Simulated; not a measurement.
# MgTe: response to strain, part 2 of 2

MgTe is deformed so: zz strain of -2 %. What stress and forces result, by LAPW, PAW and all-electron datasets made for the crystal?

DFT PBEsol; a database cell (COD). «Crystal datasets» are all-electron PAW datasets made for this crystal.

## 5. Datasets made for this crystal

input.yaml reads:

```yaml
crystal:
  lattice:
    - [4.5400020208, 0.0, 0.0]
    - [-2.2700010104, 3.9317570832, 0.0]
    - [0.0, 0.0, 7.2471]
  atoms:
    - { symbol: Mg, position: [0.3333333333, 0.6666666667, 0.0] }
    - { symbol: Mg, position: [0.6666666667, 0.3333333333, 0.5] }
    - { symbol: Te, position: [0.3333333333, 0.6666666667, 0.37] }
    - { symbol: Te, position: [0.6666666667, 0.3333333333, 0.87] }
kpoints:
  mp_grid: { grid: [9, 9, 5] }
scf:
  occupations: { method: fermi_dirac, width: 0.03 }
hamiltonian:
  xc: pbesol
  pseudopotentials: { kind: all_electron, datasets: crystal }
output:
  forces: true
  stress: true
  eigenvalues: true
  efg: { contact_densities: true }
```

Command:

```console
$ dft run input.yaml --threads 1 --pin off --max-ram 6144MiB --backend cpu --events-out ev --progress --plain --runs-dir out
```

The log of the run:

```text
hamiltonian.pseudopotentials.datasets: crystal makes datasets for this crystal and solves the spheres of its atoms anew in each pass: cutoff 220.0 eV, the density's 880.0 eV; for an error of 0.50 meV an atom under PBE, 2.0 meV for the cell; an energy difference from a run of another recipe may be off by several times the error for the cell, under r2SCAN by more, where some 0.1 meV an atom stays at smaller errors; Mg in spheres of 1.302 Å, 10 of its electrons in bands; Te in spheres of 1.376 Å, 16 of its electrons in bands
Te: output.efg is read without spin–orbit coupling, which moves field gradients at and beside such atoms by some per cent and up to a factor of two; PAW files take it under magnetization.noncollinear and magnetization.spin_orbit
Engine: dft
Pseudopotentials: kind: all_electron
Pseudopotential: Mg, paw, valence charge 10, recommended cutoff 220 eV (normal), Koelling and Harmon's equation, gaussian nucleus
Pseudopotential: Te, paw, valence charge 16, recommended cutoff 220 eV (normal), Koelling and Harmon's equation, gaussian nucleus
Functional definition: PBEsol
  exchange = pbesol_x
  correlation = pbesol_c
Crystal: 4 atoms, lattice volume = 129.362 Å³
Basis set: ecut = 220 eV, 977 PW (Γ), exchange–correlation on 48×48×72 points (8 copies of the dense FFT grid, shifted against one another)
Bands: 32, of which v1, the nominal top of the filled ones, is band 26 counted from 1 (25 counted from 0)
Symmetry: 12 space group operations
Space group: P63mc (ITA 186), of the structure as read, at distance tolerance 5.1e-5 Å
k-points: 36 of 405 (time reversal used)
Non-local potential: Mg, projectors of the file, l = 0: 3, l = 1: 3
Non-local potential: Te, projectors of the file, l = 0: 1, l = 1: 1, l = 2: 2
PAW form: soft (Blöchl's): semilocal exchange-correlation on the pseudo side does not see the compensation charge
PAW one-centre angular grid: Mg, 110 points (default); XC on its mesh's 1997 points in the sphere
PAW one-centre angular grid: Te, 590 points (default); XC on its mesh's 1857 points in the sphere
Initial density: superposition of atomic densities (neutral atoms: chi_scale 0, normalization atom)
Initial wavefunctions: pseudopotential atomic-orbital guess
Functional: x = pbesol(κ = 0.804, μ = 0.12345679012345678), c = pbesol(β = 0.046)
iter 1 solved again at ethr=2.83e-3 eV; its pass at ethr=1.00e-1 eV (dr2=1.47e0 eV) is discarded
SCF iter   1: F=—  HF=-380494.800495 eV  |F-HF|=—  |Δ(HF+E_count)|=         —  Δρ=2.51e-2  dr2=1.44e0  ethr=2.83e-3  ⟨swp⟩=4.3  Hψ=6348  notcnv=0
preconditioner: auto → Resta (q_TF=auto, 2.344 Å⁻¹)  ε∞=3.1  [insulator: Δε(μ)=2.829 eV  Ē_g=9.004 eV  σ=0.030 eV  W_gap=1.00  n_scr=22 (ndim 8)  ℏωp=13.1 eV  f_vac=0.038  D(μ)=0.00/eV (n_scr^D=0)  ε∞_Penn≈3.1]
SCF iter   2: F=—  HF=-380494.490657 eV  |F-HF|=—  |Δ(HF+E_count)|=   3.10e-1  Δρ=1.34e-2  dr2=3.57e-1  ethr=2.77e-3  ⟨swp⟩=3.1  Hψ=2616  notcnv=0
iter 3 solved again at ethr=3.62e-5 eV; its pass at ethr=6.87e-4 eV (dr2=1.88e-2 eV) is discarded
SCF iter   3: F=—  HF=-380494.439767 eV  |F-HF|=—  |Δ(HF+E_count)|=   5.09e-2  Δρ=3.59e-3  dr2=1.78e-2  ethr=3.62e-5  ⟨swp⟩=3.8  Hψ=5638  notcnv=0  defer=9
SCF iter   4: F=—  HF=-380494.442360 eV  |F-HF|=—  |Δ(HF+E_count)|=   2.59e-3  Δρ=1.62e-3  dr2=3.54e-3  ethr=3.43e-5  ⟨swp⟩=2.7  Hψ=2333  notcnv=0  defer=10
SCF iter   5: F=—  HF=-380494.444272 eV  |F-HF|=—  |Δ(HF+E_count)|=   1.91e-3  Δρ=2.15e-4  dr2=8.88e-5  ethr=6.81e-6  ⟨swp⟩=3.4  Hψ=2519  notcnv=0  defer=4
SCF iter   6: F=—  HF=-380494.444402 eV  |F-HF|=—  |Δ(HF+E_count)|=   1.30e-4  Δρ=9.26e-5  dr2=2.09e-5  ethr=1.71e-7  ⟨swp⟩=3.1  Hψ=2983  notcnv=0  defer=1
SCF iter   7: F=—  HF=-380494.444435 eV  |F-HF|=—  |Δ(HF+E_count)|=   3.28e-5  Δρ=3.25e-5  dr2=3.05e-6  ethr=4.01e-8  ⟨swp⟩=3.1  Hψ=2574  notcnv=0  defer=1
SCF iter   8: F=—  HF=-380494.444439 eV  |F-HF|=—  |Δ(HF+E_count)|=   3.80e-6  Δρ=9.97e-6  dr2=1.67e-7  ethr=5.86e-9  ⟨swp⟩=3.0  Hψ=2398  notcnv=0  defer=1
SCF iter   9: F=—  HF=-380494.444439 eV  |F-HF|=—  |Δ(HF+E_count)|=   2.02e-7  Δρ=3.02e-6  dr2=2.83e-8  ethr=3.21e-10  ⟨swp⟩=3.1  Hψ=2486  notcnv=0  defer=1
SCF iter  10: F=—  HF=-380494.444467 eV  |F-HF|=—  |Δ(HF+E_count)|=   2.85e-5  Δρ=7.84e-6  dr2=1.64e-8  ethr=5.45e-11  ⟨swp⟩=4.1  Hψ=3517  notcnv=0
SCF iter  11: F=—  HF=-380494.444466 eV  |F-HF|=—  |Δ(HF+E_count)|=   1.42e-6  Δρ=2.65e-5  dr2=1.05e-6  ethr=3.15e-11  ⟨swp⟩=4.2  Hψ=3494  notcnv=0
SCF iter  12: F=—  HF=-380494.444468 eV  |F-HF|=—  |Δ(HF+E_count)|=   1.47e-6  Δρ=7.74e-6  dr2=8.21e-8  ethr=3.15e-11  ⟨swp⟩=5.0  Hψ=3235  notcnv=0
SCF iter  13: F=-380494.444467 eV  HF=-380494.444467 eV  |F-HF|=1.08e-8  |Δ(HF+E_count)|=   5.16e-8  Δρ=3.34e-6  dr2=1.80e-8  ethr=3.15e-11  ⟨swp⟩=3.9  Hψ=3113  notcnv=0
SCF 1 converged in 13 iterations: F = -380494.444465 eV  dr2 = 1.80e-8
  Residual-converged pass: ⟨swp⟩=4.0  Hψ=1925  notcnv=0  max |occ|·‖R‖ = 6.3e-6 eV (tolerance 6.7e-6 eV)  dr2=1.81e-8  dr2_onsite=1.83e-8  max |Δocc| = 0.0e0
SCF converged after 13 iterations
Free energy (F): -380494.444465 eV
Harris-Foulkes:  -380494.444465 eV  (|F-HF|=1.08e-8)
Internal energy: -380494.444465 eV  (E = F + TS)
E sigma→0 (E₀):  -380494.444465 eV
Past the cutoff: the bands carry plane waves up to 1.75 times it, of which those up to 1.5 times it add -0.000331 eV an atom, each by itself; the spheres take 0.000797 eV an atom off the energy for waves past 1.75 times it
By the cutoff:   a pressure is off by up to 0.009 GPa (1.2 times the spheres' own share and the shells' term, over an atom's volume, and 0.004 GPa: a bound that held against runs at twice the plane waves)
Past the cutoffs: a stress includes 0.0037 GPa for waves and charges beyond them, in addition to the slope of what the spheres take
In the spheres:  the bands' charges fall short by 2.3e-6 e at most (sound up to 1e-3)
Fermi energy:    6.907091 eV
--- Per-component energies (eV) ---
  The terms above E_closure are by the made datasets' own strengths, without shells solved beside the bands.
--- Forces (eV/Å), atoms counted from 1 ---
  atom   1  Mg     0.00000000     0.00000000    -0.39992365
  atom   2  Mg     0.00000000    -0.00000000    -0.39992365
  atom   3  Te     0.00000000     0.00000000     0.39996142
  atom   4  Te     0.00000000    -0.00000000     0.39996142
  max |Σ_I F_I| component: 7.56e-5 eV/Å
--- Stress (GPa, compression-positive) ---
        0.381024       0.000000       0.000000
       -0.000000       0.381024       0.000000
        0.000000      -0.000000       3.242465
  P = ⅓ Tr σ = 1.3348 GPa (13.348 kbar)
--- PAW observables at the nuclei: V_zz in 10²¹ V/m², potentials from the cell's mean, atoms counted from 1 ---
  atom   1  Mg V_zz =    -0.471776   η = 0.0000   by run symmetry: allowed
            electrostatic potential = -1098.480256 V   contact ρ = 7768.584898 e/Å³
  atom   2  Mg V_zz =    -0.471776   η = 0.0000   by run symmetry: allowed
            electrostatic potential = -1098.480256 V   contact ρ = 7768.584898 e/Å³
  atom   3  Te V_zz =    -1.147790   η = 0.0000   by run symmetry: allowed
            electrostatic potential = -8642.118123 V   contact ρ = 1466446.043674 e/Å³
  atom   4  Te V_zz =    -1.147790   η = 0.0000   by run symmetry: allowed
            electrostatic potential = -8642.118123 V   contact ρ = 1466446.043674 e/Å³
--- Band table (eV; the first three rows and the last of 36) ---
  k-point 0: bands = ["-69.0874", "-69.0874", "-36.0364", "-36.0364", "-36.0364", "-36.0364", "-36.0348", "-36.0346", "-29.4714", "-29.4709", "-29.4658", "-29.4658", "-29.4657", "-29.4657", "-29.4575", "-29.4575", "-29.4570", "-29.4570", "-4.7996", "-4.0948", "2.1365", "5.0590", "5.0590", "5.5811", "5.6129", "5.6129", "8.1526", "8.5460", "10.8546"]
  k-point 1: bands = ["-69.0874", "-69.0874", "-36.0364", "-36.0364", "-36.0364", "-36.0364", "-36.0348", "-36.0346", "-29.4714", "-29.4710", "-29.4658", "-29.4658", "-29.4657", "-29.4657", "-29.4574", "-29.4574", "-29.4571", "-29.4571", "-4.7428", "-4.1757", "2.3750", "5.0006", "5.1065", "5.1065", "5.5538", "5.5538", "8.6573", "8.6670", "10.8618"]
  k-point 2: bands = ["-69.0874", "-69.0874", "-36.0364", "-36.0364", "-36.0364", "-36.0364", "-36.0347", "-36.0347", "-29.4712", "-29.4711", "-29.4658", "-29.4658", "-29.4657", "-29.4657", "-29.4573", "-29.4573", "-29.4572", "-29.4572", "-4.5856", "-4.3708", "3.0322", "3.9737", "5.2356", "5.2356", "5.4060", "5.4060", "8.9477", "9.1553", "10.9791"]
  k-point 35: bands = ["-69.0874", "-69.0874", "-36.0365", "-36.0365", "-36.0365", "-36.0365", "-36.0347", "-36.0347", "-29.4708", "-29.4708", "-29.4660", "-29.4660", "-29.4658", "-29.4657", "-29.4572", "-29.4571", "-29.4571", "-29.4570", "-3.9884", "-3.9884", "2.5469", "2.5469", "3.4139", "3.7494", "4.8802", "4.8802", "9.6854", "9.6854", "10.1586"]
```

Wall time 35 s (1 thread of Arm Neoverse V2, shared host); peak memory 0.72 GiB.


## 6. Side by side

Stress (GPa, compression positive):

| method | xx | yy | zz | yz | xz | xy |
| --- | --- | --- | --- | --- | --- | --- |
| LAPW | 0.38 | 0.38 | 3.24 | 0.00 | 0.00 | 0.00 |
| PAW | 0.39 | 0.39 | 3.25 | 0.00 | 0.00 | 0.00 |
| crystal datasets | 0.38 | 0.38 | 3.24 | 0.00 | 0.00 | 0.00 |

Forces (eV/Å):

| atom | LAPW x | LAPW y | LAPW z | PAW x | PAW y | PAW z | crystal datasets x | crystal datasets y | crystal datasets z |
| --- | --- | --- | --- | --- | --- | --- | --- | --- | --- |
| Mg1 | 0.000 | 0.000 | -0.400 | 0.000 | 0.000 | -0.400 | 0.000 | 0.000 | -0.400 |
| Mg2 | 0.000 | 0.000 | -0.400 | 0.000 | 0.000 | -0.400 | 0.000 | 0.000 | -0.400 |
| Te3 | 0.000 | 0.000 | 0.400 | 0.000 | 0.000 | 0.400 | 0.000 | 0.000 | 0.400 |
| Te4 | 0.000 | 0.000 | 0.400 | 0.000 | 0.000 | 0.400 | 0.000 | 0.000 | 0.400 |

| method | pressure (GPa) | gap on the k mesh (eV) | largest force (eV/Å) | Vzz Mg1 (10²¹ V/m²) | Vzz Te3 (10²¹ V/m²) | SCF cycles, all passes |
| --- | --- | --- | --- | --- | --- | --- |
| LAPW | 1.34 | 2.54 | 0.400 | – | – | 8 |
| PAW | 1.34 | 2.54 | 0.400 | -0.44 | -1.16 | 6 |
| crystal datasets | 1.33 | 2.54 | 0.400 | -0.47 | -1.15 | 13 |

## 7. Results

The summary covers parts 1 to 2.

| quantity | value |
| --- | --- |
| pressure | LAPW 1.34, PAW 1.34, crystal datasets 1.33 GPa |
| largest shear or deviatoric stress (LAPW) | 1.91 GPa |

**Reading.** The largest part of the stress beyond the pressure is 1.91 GPa in size, in the zz component; the atoms are carried along and not relaxed. No run of the undeformed cell stands beside it, so the pressure holds what the given cell had before the change. PAW: stress within 0.01 GPa of LAPW, forces within 1 meV/Å. Crystal datasets: stress within 0.01 GPa of LAPW, forces within 1 meV/Å. Spin-orbit coupling is left out, though the cell holds Te; in elements this heavy it can shift bands and gaps by tenths of an eV.

These are semilocal Kohn-Sham gaps, which aren't the measured quantity. Such gaps usually fall short of the measured ones; spin-orbit coupling, left out here, narrows gaps with Te, so the two errors partly cancel.
